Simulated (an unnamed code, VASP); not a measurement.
Two plane-wave programs on CuNi

The input INCAR:

```
PREC = Accurate ; ENCUT = 520
EDIFF = 1E-7 ; ISMEAR = 0
SIGMA = 0.15 ; LREAL = F
LASPH = T ; NELM = 100
ALGO = Fast ; ISIF = 2
LWAVE = F ; LCHARG = T
GGA = PS ; LELF = T
LVHAR = T ; NBANDS = 18
```

KPOINTS

```
Automatic mesh
0
Gamma
  21 21 12
```

POSCAR

```
CuNi
1.0
    2.4715642062      0.0000000000      0.0000000000
   -1.2357821031      2.1404373897      0.0000000000
    0.0000000000      0.0000000000      4.0999737000
Cu Ni
1 1
Direct
    0.0000000000      0.0000000000      0.5000000000
    0.6666666667      0.3333333333      0.0000000000
```

Input for the unnamed code:

```yaml
crystal:
  lattice:
    - [2.4715642062, 0.0, 0.0]
    - [-1.2357821031, 2.1404373897, 0.0]
    - [0.0, 0.0, 4.0999737]
  atoms:
    - { symbol: Cu, position: [0.0, 0.0, 0.5] }
    - { symbol: Ni, position: [0.6666666667, 0.3333333333, 0.0] }
basis:
  ecutwfc: 420
kpoints:
  mp_grid: { grid: [21, 21, 12] }
hamiltonian:
  xc: pbesol
scf:
  occupations: { method: gaussian, width: 0.15 }
output:
  forces: true
  stress: true
  eigenvalues: true
```

The cell comes from a database or a generator and needn't be the stable form of this composition.

Alike in both runs: task single point; functional PBEsol; k mesh 21 × 21 × 12; occupations gaussian, width 0.15 eV; no spin polarisation.

```csv
,VASP,unnamed code
version,VASP 6.6.1,unnamed code
potentials or method,"VASP PAW PBE potentials, release 64 (Cu, Ni)","scalar-relativistic, plane waves, PAW"
plane-wave cutoff (eV),520,420
valence electrons in the cell,21,37
```

|  | VASP | unnamed code | unnamed code less VASP |
| --- | --- | --- | --- |
| gap on the k mesh at the Fermi level (eV) | none | none | - |
| pressure (GPa) | -0.6 | -1.2 | -0.53 |
| largest component of the traceless stress (GPa) | 0.14 | 0.22 | +0.080 |

A gap of «none» marks a metal or a gap that the smearing closes. With one functional, cell and mesh, what is left measures potentials, basis and numerics. The two sets of potentials don't hold the same shells in valence.

Caveats: the PAW data sets were made with another functional, which shifts forces and pressure a little (VASP). Spin polarisation is off, so any magnetic state and its effect on volume and gap are missing.

Run times:

|  | unnamed code | VASP |
| --- | --- | --- |
| wall time | 20 s | not given |
| run on | 1 thread | 1 core |
| processor | not recorded | Intel Xeon Platinum 8488C (Sapphire Rapids) |
| launch command | `dft run input.yaml --threads 1 --pin off --max-ram 1228MiB --backend cpu --events-out ev --progress --plain --runs-dir out` | `mpirun -np 1 vasp_std > vasp.out` |

Each run was timed once on a shared host, so it is rough. A time includes anything else that the run computed. The unnamed code was a development build.
